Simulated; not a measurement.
## Field gradients at the nuclei in SiO₂

The cell is an entry of the Crystallography Open Database (COD), its atoms then relaxed with PBE in this cell.

```xyz
9
Lattice="4.9158 0.0000 0.0000 -2.4579 4.2572 0.0000 0.0000 0.0000 5.4091" Properties=species:S:1:pos:R:3 pbc="T T T"
Si    2.6239    0.0000    1.8030
Si   -1.3120    2.2724    3.6061
Si    1.1459    1.9848    0.0000
O    -0.3379    1.7438    4.7976
O     1.1167    3.0926    1.1915
O    -0.7787    3.6780    2.9946
O     1.6792    0.5792    0.6115
O     2.1200    2.5134    4.2176
O     3.5746    1.1646    2.4145
```

Atom numbers follow the list; atoms alike are taken as one site, whose name carries the number of the first.

The numbers come from a DFT calculation (PBE, plane waves and PAW (field gradients read without the response of the frozen cores, which leaves them typically 4 to 6 % off), scalar-relativistic, 420 eV cutoff, Γ-centred 5×5×4 k-points, Fermi–Dirac smearing 0.02 eV).

C_Q = eQV_zz/h, which is 24.18 MHz for Q = 1 b and V_zz = 10²¹ V/m²; η = (V_xx − V_yy)/V_zz. Directions are in the Cartesian axes of the cell vectors above, for the atom listed; none is given where the gradient is under 0.02 or η is above 0.95.

Question: Give the quadrupolar parameters of the distinct sites.

Answer: 

```csv
site,first atom,first shell,V_zz (10²¹ V/m²),η,"direction of V_zz (x, y, z)"
Si,1,4 O at 1.62–1.63 Å,0.60,0.61,1.00 0.00 0.00
O,4,"2 Si at 1.62–1.63 Å, angle 141°",9.63,0.25,0.80 -0.09 0.59
```

At O V_zz runs parallel to the line that joins its two neighbours (within 1°).

Cost: the run behind this (9 atoms in its input) took 24 s on one thread of Intel Xeon Platinum 8259CL (Skylake/Cascade Lake), with a peak memory of 0.43 GiB. Launch command: `dft run input.yaml --threads 1 --pin off --max-ram 3072MiB --backend cpu --events-out ev --progress --plain --runs-dir out`. The host was shared with other jobs. The program was a development build.
